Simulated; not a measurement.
# SnAs (Fm-3m): further runs

Aim: see how the results for SnAs move with the level of theory and the settings. Levels: PBE, LDA, PBEsol. Tasks: single point, relaxation of cell and atoms.

Program: an electronic-structure code. These are calculated values, not measurements. Logs are shortened: lines on timing, memory, paths and dates and some standing lists are left out, and cuts for length are marked.

### Step 1. Starting point

The structure is cubic, space group Fm-3m (No. 225). The conventional cell has a = 5.681 Å, b = 5.681 Å, c = 5.681 Å, α = 90.00°, β = 90.00°, γ = 90.00°. Sn (site symmetry m-3m) has 6 As at 2.84 Å as nearest neighbours. Around As (site symmetry m-3m) lie 6 Sn at 2.84 Å.

### Step 2. Single point, PBE

The input, input.yaml:

```yaml
crystal:
  lattice:
    - [0.0, 2.8405, 2.8405]
    - [2.8405, 0.0, 2.8405]
    - [2.8405, 2.8405, 0.0]
  atoms:
    - { symbol: Sn, position: [0.0, 0.0, 0.0] }
    - { symbol: As, position: [0.5, 0.5, 0.5] }
hamiltonian:
  xc: pbe
  pseudopotentials: { kind: paw }
kpoints:
  mp_grid: { grid: [8, 8, 8] }
scf:
  occupations: { method: gaussian, width: 0.011 }
output:
  forces: true
  stress: true
  eigenvalues: true
```

Potentials or basis: built-in PAW.

Launch:

```console
$ dft run input.yaml --threads 2 --pin off --max-ram 5632MiB --backend cpu --events-out ev --progress --plain --runs-dir out
```

Log:

```text
Warning: RAYON_NUM_THREADS=2 ignored (pool sized by the plan → 2); use --threads N
Engine: dft, aarch64-unknown-linux-gnu
Pseudopotentials: kind: paw
Pseudopotential: Sn, paw, valence charge 14, recommended cutoff 420 eV (normal), Sn.paw
Pseudopotential: As, paw, valence charge 15, recommended cutoff 420 eV (normal), As.paw
Functional definition: PBE
  parameter kappa = 0.804
  parameter beta = 0.06672455060314922
  exchange = pbe_x(kappa = kappa, mu = beta*pi^2/3)
  correlation = pbe_c(beta = beta)
Crystal: 2 atoms, lattice volume = 45.837 Å³
Basis set: ecut = 420 eV, 893 PW (Γ), exchange–correlation on 54×54×54 points (8 copies of the dense FFT grid, shifted against one another)
Bands: 19, of which v1, the nominal top of the filled ones, is band 15 counted from 1 (14 counted from 0)
Symmetry: 48 space group operations
Space group: Fm-3m (ITA 225), of the structure as read, at distance tolerance 3.6e-5 Å
k-points: 29 of 512
Non-local potential: Sn, projectors of the file, l = 0: 2, l = 1: 2, l = 2: 2, l = 3: 2
Non-local potential: As, projectors of the file, l = 0: 2, l = 1: 2, l = 2: 3, l = 3: 1
PAW form: soft (Blöchl's): semilocal exchange-correlation on the pseudo side does not see the compensation charge
PAW one-centre angular grid: Sn, 590 points (default); XC on 64 Gauss nodes
PAW one-centre angular grid: As, 590 points (default); XC on 64 Gauss nodes
Initial density: superposition of atomic densities (neutral atoms: chi_scale 0, normalization atom), corrected by the library's trained network
Initial wavefunctions: pseudopotential atomic-orbital guess
Functional: x = pbe(κ = 0.804, μ = 0.2195149727645171), c = pbe(β = 0.06672455060314922)
SCF iter   1: F=—  HF=-10880.387624 eV  |F-HF|=—  |Δ(HF+E_count)|=         —  Δρ=9.31e-4  dr2=2.74e-4  ethr=1.77e-3  ⟨swp⟩=6.1  Hψ=2744  notcnv=0
preconditioner: auto → Kerker (q_TF=auto, 2.528 Å⁻¹)  [metal: Δε(μ)=0.008 eV  Ē_g=18.514 eV  σ=0.011 eV  W_gap=0.37  n_scr=14 (ndim 8)  ℏωp=23.9 eV  f_vac=0.000  D(μ)=5.13/eV (n_scr^D=64)]
SCF iter   2: F=—  HF=-10880.386891 eV  |F-HF|=—  |Δ(HF+E_count)|=   7.33e-4  Δρ=3.89e-4  dr2=7.03e-5  ethr=9.45e-7  ⟨swp⟩=2.2  Hψ=1164  notcnv=0  defer=8
preconditioner: auto → none  [insulator: Δε(μ)=0.018 eV  Ē_g=18.502 eV  σ=0.011 eV  W_gap=0.52  n_scr=14 (ndim 8)  ℏωp=23.9 eV  f_vac=0.000  D(μ)=5.31/eV (n_scr^D=64)  ε∞_Penn≈2.7]
SCF iter   3: F=—  HF=-10880.386907 eV  |F-HF|=—  |Δ(HF+E_count)|=   1.51e-5  Δρ=1.71e-4  dr2=8.08e-6  ethr=2.42e-7  ⟨swp⟩=2.0  Hψ=870  notcnv=0  defer=9
SCF iter   4: F=—  HF=-10880.386915 eV  |F-HF|=—  |Δ(HF+E_count)|=   8.84e-6  Δρ=7.41e-5  dr2=8.43e-7  ethr=2.78e-8  ⟨swp⟩=2.0  Hψ=959  notcnv=0  defer=9
SCF iter   5: F=—  HF=-10880.386919 eV  |F-HF|=—  |Δ(HF+E_count)|=   3.76e-6  Δρ=2.37e-5  dr2=1.12e-7  ethr=2.91e-9  ⟨swp⟩=2.0  Hψ=960  notcnv=0  defer=9
SCF iter   6: F=-10880.386919 eV  HF=-10880.386919 eV  |F-HF|=1.35e-8  |Δ(HF+E_count)|=   2.44e-7  Δρ=8.96e-6  dr2=2.22e-8  ethr=3.45e-10  ⟨swp⟩=6.0  Hψ=2395  notcnv=0
SCF 1 converged in 6 iterations: F = -10880.386919 eV  dr2 = 2.22e-8
SCF converged after 6 iterations
Free energy (F): -10880.386919 eV
Harris-Foulkes:  -10880.386919 eV  (|F-HF|=1.35e-8)
Internal energy: -10880.386591 eV  (E = F + TS)
E sigma→0 (E₀):  -10880.386755 eV
Entropy (-TS):   -0.000329 eV (-0.164 meV/atom)
Fermi energy:    11.389984 eV
--- Per-component energies (eV) ---
  E_band       = -287.871177
  E_kinetic    = 290.933673
  E_local      = -2439.712807  (includes V_loc(G=0)·N_el)
  E_nonlocal   = -702.801573
  E_hartree    = 1431.727685
  E_xc         = -462.517608
  E_vxc        = -176.334982  (∫ρ·V_xc dr)
  E_paw        = -5971.689110  (= ΣΔE_a)
  E_vpaw       = -123.403196  (= ΣTr[D̂ρ^β])
  E_aug_tail   = 0.000008  (compensation charges beyond the density's cutoff)
  E_ewald      = -3026.326858
  E_smearing   = -0.000329  (= −TS)
  E_closure    = -0.000000  (closes the sum)
  Σ components = -10880.386919   (vs F -10880.386919, Δ=0.00e0)
--- Forces (eV/Å), atoms counted from 1 ---
  atom   1  Sn    -0.00000000     0.00000000    -0.00000000
  atom   2  As     0.00000000    -0.00000000    -0.00000000
  max |Σ_I F_I| component: 7.89e-31 eV/Å
--- Stress (GPa, compression-positive) ---
        4.895545       0.000000       0.000000
       -0.000000       4.895545       0.000000
       -0.000000       0.000000       4.895545
  P = ⅓ Tr σ = 4.8955 GPa (48.955 kbar)
--- Band table (eV; the first three rows and the last of 29) ---
  k-point 0: bands = ["-24.0552", "-24.0552", "-24.0485", "-24.0485", "-24.0485", "-10.1351", "-10.1351", "-10.1268", "-10.1268", "-10.1268", "-1.8960", "8.9700", "10.3339", "10.3339", "10.3339", "17.0555", "17.0555", "17.0555", "17.4929"]
  k-point 1: bands = ["-24.0552", "-24.0552", "-24.0484", "-24.0484", "-24.0484", "-10.1373", "-10.1373", "-10.1263", "-10.1237", "-10.1237", "-1.7048", "7.5335", "10.3555", "10.3555", "11.3880", "15.9937", "15.9937", "16.0595", "17.5449"]
  k-point 2: bands = ["-24.0549", "-24.0549", "-24.0483", "-24.0480", "-24.0480", "-10.1437", "-10.1437", "-10.1251", "-10.1152", "-10.1152", "-1.1480", "5.5449", "10.4555", "10.4555", "12.1854", "14.4888", "14.4888", "14.9660", "18.0872"]
  k-point 28: bands = ["-24.0554", "-24.0544", "-24.0479", "-24.0479", "-24.0467", "-10.1737", "-10.1355", "-10.1169", "-10.1169", "-10.0915", "1.0486", "4.3406", "6.5080", "6.5080", "12.4120", "13.6926", "17.4791", "17.4791", "20.5059"]
```

It took 0.9 s on 2 threads of Arm Neoverse V1, shared host; peak memory 0.32 GiB.

Results:

```yaml
Free_energy: -10880.3869 eV
Pressure: 4.9 GPa
Band_gap_on_the_k_mesh: none (metal or under the smearing width)
```

Levels at points of the mesh, in eV from the Fermi level:
```
             k point  band 11  band 12  band 13  band 14  band 15  band 16  band 17  band 18  band 19
  (0.00, 0.00, 0.00)   -13.29    -2.42    -1.06    -1.06    -1.06     5.67     5.67     5.67     6.10
 (0.00, 0.00, -0.50)   -11.13    -8.53    -0.57    -0.57     0.99     1.44     1.44     2.59    10.05
(0.00, -0.50, -0.50)   -10.54    -5.90    -5.44    -3.32    -3.32     2.76     7.79     7.79     9.35
```

### Step 3. Relaxation of cell and atoms, PBE

input.yaml: that of step 2 with these lines changed.

```diff
@@ -14,3 +14,3 @@
 scf:
-  occupations: { method: gaussian, width: 0.011 }
+  occupations: { method: fermi_dirac, width: 0.05 }
 output:
@@ -18,2 +18,5 @@
   stress: true
-  eigenvalues: true
+relax:
+  f_tol: 0.01
+  max_steps: 40
+  cell: { stress_tol: 0.05 }
```

Potentials or basis: built-in PAW.

Launch:

```console
$ dft run input.yaml --threads 2 --pin off --max-ram 5632MiB --backend cpu --events-out ev --progress --plain --runs-dir out
```

Log:

```text
Warning: RAYON_NUM_THREADS=2 ignored (pool sized by the plan → 2); use --threads N
Engine: dft, aarch64-unknown-linux-gnu
Pseudopotentials: kind: paw
Pseudopotential: Sn, paw, valence charge 14, recommended cutoff 420 eV (normal), Sn.paw
Pseudopotential: As, paw, valence charge 15, recommended cutoff 420 eV (normal), As.paw
Functional definition: PBE
  parameter kappa = 0.804
  parameter beta = 0.06672455060314922
  exchange = pbe_x(kappa = kappa, mu = beta*pi^2/3)
  correlation = pbe_c(beta = beta)
Crystal: 2 atoms, lattice volume = 45.837 Å³
Basis set: ecut = 420 eV, 893 PW (Γ), exchange–correlation on 54×54×54 points (8 copies of the dense FFT grid, shifted against one another)
Bands: 19, of which v1, the nominal top of the filled ones, is band 15 counted from 1 (14 counted from 0)
Symmetry: 48 space group operations
Space group: Fm-3m (ITA 225), of the structure as read, at distance tolerance 3.6e-5 Å
k-points: 29 of 512
Non-local potential: Sn, projectors of the file, l = 0: 2, l = 1: 2, l = 2: 2, l = 3: 2
Non-local potential: As, projectors of the file, l = 0: 2, l = 1: 2, l = 2: 3, l = 3: 1
PAW form: soft (Blöchl's): semilocal exchange-correlation on the pseudo side does not see the compensation charge
PAW one-centre angular grid: Sn, 590 points (default); XC on 64 Gauss nodes
PAW one-centre angular grid: As, 590 points (default); XC on 64 Gauss nodes
Initial density: superposition of atomic densities (neutral atoms: chi_scale 0, normalization atom), corrected by the library's trained network
Initial wavefunctions: pseudopotential atomic-orbital guess
Functional: x = pbe(κ = 0.804, μ = 0.2195149727645171), c = pbe(β = 0.06672455060314922)
SCF iter   1: F=—  HF=-10880.394423 eV  |F-HF|=—  |Δ(HF+E_count)|=         —  Δρ=9.58e-4  dr2=3.03e-4  ethr=1.77e-3  ⟨swp⟩=5.9  Hψ=2699  notcnv=0
preconditioner: auto → Kerker (q_TF=auto, 2.528 Å⁻¹)  [metal: Δε(μ)=0.008 eV  Ē_g=18.514 eV  σ=0.050 eV  W_gap=0.04  n_scr=14 (ndim 8)  ℏωp=23.9 eV  f_vac=0.000  D(μ)=1.25/eV (n_scr^D=14)]
SCF iter   2: F=—  HF=-10880.393703 eV  |F-HF|=—  |Δ(HF+E_count)|=   7.20e-4  Δρ=4.30e-4  dr2=1.00e-4  ethr=1.04e-6  ⟨swp⟩=2.1  Hψ=1078  notcnv=0
[... 58 lines left out ...]
SCF converged after 7 iterations
Free energy (F): -10880.438977 eV
Harris-Foulkes:  -10880.438977 eV  (|F-HF|=1.82e-12)
Internal energy: -10880.429877 eV  (E = F + TS)
E sigma→0 (E₀):  -10880.434427 eV
Entropy (-TS):   -0.009100 eV (-4.550 meV/atom)
Fermi energy:    10.307212 eV
--- Per-component energies (eV) ---
  E_band       = -315.174838
  E_kinetic    = 288.825616
  E_local      = -2542.184828  (includes V_loc(G=0)·N_el)
  E_nonlocal   = -703.012919
  E_hartree    = 1469.569824
  E_xc         = -461.595374
  E_vxc        = -175.052240  (∫ρ·V_xc dr)
  E_paw        = -5971.330094  (= ΣΔE_a)
  E_vpaw       = -122.890120  (= ΣTr[D̂ρ^β])
  E_aug_tail   = 0.000010  (compensation charges beyond the density's cutoff)
  E_ewald      = -2960.702112
  E_smearing   = -0.009100  (= −TS)
  E_closure    = -0.000000  (closes the sum)
  Σ components = -10880.438977   (vs F -10880.438977, Δ=0.00e0)
--- Forces (eV/Å), atoms counted from 1 ---
  atom   1  Sn     0.00000000     0.00000000     0.00000000
  atom   2  As     0.00000000    -0.00000000     0.00000000
  max |Σ_I F_I| component: 8.87e-31 eV/Å
--- Stress (GPa, compression-positive) ---
        0.045466       0.000000       0.000000
        0.000000       0.045466      -0.000000
        0.000000       0.000000       0.045466
  P = ⅓ Tr σ = 0.0455 GPa (0.455 kbar)
--- Relaxed structure (4 steps of the walk, 4 accepted, 1 SCFs on fresh bases) ---
  F+E_penalty+E_count = -10880.43897683 eV   max|allowed force component| = 1.118e-30 eV/Å   (the final SCF, on the basis selected at the relaxed cell)
  cell:  # Å, volume = 48.9528 Å³
    - [6.114446439474709e-34, 2.903460434025997, 2.903460434025997]
    - [2.903460434025997, 8.149110994336545e-34, 2.903460434025997]
    - [2.903460434025997, 2.903460434025997, 7.130036587757427e-34]
  atoms:
    - { symbol: Sn, position: [-1.412552033376558e-35, 9.887864233635163e-36, 3.248869676766178e-35] }
    - { symbol: As, position: [0.5, 0.5, 0.5] }
```

Run time: 3.9 s. Hardware: 2 threads of Arm Neoverse V1, shared host; peak memory 0.34 GiB.

What came out:

- Free energy: -10880.4390 eV
- Relaxed volume: 24.48 Å³/atom
- Relaxed cell: a = 4.106 Å, b = 4.106 Å, c = 4.106 Å, α = 60.00°, β = 60.00°, γ = 60.00°
- Space group after relaxing (to 0.05 Å): Fm-3m (No. 225)
- Energy gained by relaxing: 22.6 meV/atom
- Ionic steps: 5
- Pressure after relaxing: 0.0 GPa

The path:
```csv
step,energy change (eV),largest force (eV/Å),volume (Å³)
1,0.0000,0.0000,45.84
2,-0.0119,0.0000,51.95
3,-0.0440,0.0000,49.31
4,-0.0445,0.0000,48.95
5,-0.0452,0.0000,48.95
```

Final structure:
```
Sn As
1.0
     0.00000    2.90346    2.90346
     2.90346    0.00000    2.90346
     2.90346    2.90346    0.00000
Sn As
1 1
Direct
  0.00000 0.00000 0.00000
  0.50000 0.50000 0.50000
```

Caveat: the plane-wave basis is chosen anew once the cell has moved, so the energies of steps on either side of that aren't comparable. PBE usually gives volumes a little too large and moduli too small.

### Step 4. Relaxation of cell and atoms, LDA

input.yaml: that of step 3 with these lines changed.

```diff
@@ -9,3 +9,3 @@
 hamiltonian:
-  xc: pbe
+  xc: lda
   pseudopotentials: { kind: paw }
@@ -18,2 +18,6 @@
   stress: true
+  write_density: true
+  write_potential: true
+  elf: true
+  volumetric_format: npy
 relax:
```

Launch:

```console
$ dft run input.yaml --threads 2 --pin off --max-ram 5632MiB --backend cpu --events-out ev --progress --plain --runs-dir out
```

It took 3.2 s on 2 threads of Arm Neoverse V1, shared host; peak memory 0.33 GiB.

The run converged. Its results:

- Free energy: -10653.3523 eV
- Relaxed volume: 22.81 Å³/atom
- Relaxed cell: a = 4.011 Å, b = 4.011 Å, c = 4.011 Å, α = 60.00°, β = 60.00°, γ = 60.00°
- Space group after relaxing (to 0.05 Å): Fm-3m (No. 225)
- Energy gained by relaxing: 0.1 meV/atom
- Ionic steps: 4
- Pressure after relaxing: 0.0 GPa
- Band gap on the k mesh: none (metal or under the smearing width)

Step by step:
```csv
step,energy change (eV),largest force (eV/Å),volume (Å³)
1,0.0000,0.0000,45.84
2,-0.0001,0.0000,45.41
3,-0.0003,0.0000,45.62
4,-0.0003,0.0000,45.62
```

Final structure:
```cif
data_structure
_symmetry_space_group_name_H-M 'P 1'
_symmetry_Int_Tables_number 1
_cell_length_a 4.0108
_cell_length_b 4.0108
_cell_length_c 4.0108
_cell_angle_alpha 60.000
_cell_angle_beta 60.000
_cell_angle_gamma 60.000
_cell_volume 45.62
loop_
_atom_site_label
_atom_site_type_symbol
_atom_site_fract_x
_atom_site_fract_y
_atom_site_fract_z
_atom_site_occupancy
Sn1 Sn 0.00000 0.00000 0.00000 1
As1 As 0.50000 0.50000 0.50000 1
```

Levels at points of the mesh, in eV from the Fermi level:
| k point | band 12 | band 13 | band 14 | band 15 | band 16 | band 17 | band 18 | band 19 |
| --- | --- | --- | --- | --- | --- | --- | --- | --- |
| (0.00, 0.00, 0.00) | -2.54 | -1.00 | -1.00 | -1.00 | 5.64 | 5.64 | 5.64 | 6.23 |
| (0.00, 0.00, -0.50) | -8.56 | -0.49 | -0.49 | 0.97 | 1.46 | 1.46 | 2.56 | 10.07 |
| (0.00, -0.50, -0.50) | -5.86 | -5.52 | -3.27 | -3.27 | 2.84 | 7.76 | 7.76 | 9.32 |

Caveat: the plane-wave basis is chosen anew once the cell has moved, so the energies of steps on either side of that aren't comparable; the PAW data sets come from PBE, with cores solved anew for the run's functional, which leaves a small shift of forces and pressure. Zero-point motion and thermal expansion aren't in these numbers.

### Step 5. Relaxation of cell and atoms, PBEsol

input.yaml: that of step 4 with these lines changed.

```diff
@@ -9,3 +9,3 @@
 hamiltonian:
-  xc: lda
+  xc: pbesol
   pseudopotentials: { kind: paw }
@@ -18,6 +18,2 @@
   stress: true
-  write_density: true
-  write_potential: true
-  elf: true
-  volumetric_format: npy
 relax:
```

Launch:

```console
$ dft run input.yaml --threads 2 --pin off --max-ram 5632MiB --backend cpu --events-out ev --progress --plain --runs-dir out
```

Wall time 3.1 s (2 threads of Arm Neoverse V1, shared host); peak memory 0.34 GiB.

It converged, with:

```
Free energy                            : -10762.9475 eV
Relaxed volume                         : 23.36 Å³/atom
Relaxed cell                           : a = 4.042 Å, b = 4.042 Å, c = 4.042 Å, α = 60.00°, β = 60.00°, γ = 60.00°
Space group after relaxing (to 0.05 Å) : Fm-3m (No. 225)
Energy gained by relaxing              : 1.8 meV/atom
Ionic steps                            : 4
Pressure after relaxing                : 0.0 GPa
```

Step by step:
```
step  energy change (eV)  largest force (eV/Å)  volume (Å³)
   1              0.0000                0.0000        45.84
   2             -0.0001                0.0000        47.50
   3             -0.0033                0.0000        46.71
   4             -0.0036                0.0000        46.71
```

Final structure:
```
Sn As
1.0
     0.00000    2.85843    2.85843
     2.85843    0.00000    2.85843
     2.85843    2.85843    0.00000
Sn As
1 1
Direct
  0.00000 0.00000 0.00000
  0.50000 0.50000 0.50000
```

Caveat: the plane-wave basis is chosen anew once the cell has moved, so the energies of steps on either side of that aren't comparable; the PAW data sets come from PBE, with cores solved anew for the run's functional, which leaves a small shift of forces and pressure.

### Step 6. Summary

| task | level | cell | smearing | gap on the mesh (eV) | pressure (GPa) | relaxed volume (Å³/atom) |
| --- | --- | --- | --- | --- | --- | --- |
| single point | PBE | as given | gaussian 0.011 eV | none | 4.9 | - |
| relaxation of cell and atoms | PBE | relaxed | fermi-dirac 0.05 eV | - | 0.0 | 24.48 |
| relaxation of cell and atoms | LDA | relaxed | fermi-dirac 0.05 eV | none | 0.0 | 22.81 |
| relaxation of cell and atoms | PBEsol | relaxed | fermi-dirac 0.05 eV | - | 0.0 | 23.36 |

Alike in all rows: potentials or basis built-in PAW; no spin polarisation; k mesh 8 × 8 × 8; cutoff (eV) 420.

Caveats: the plane-wave basis is chosen anew once the cell has moved, so the energies of steps on either side of that aren't comparable (some runs); the PAW data sets come from PBE, with cores solved anew for the run's functional, which leaves a small shift of forces and pressure (some runs).

Total energies depend on the potentials used, so only differences within one code and one set of settings carry meaning.
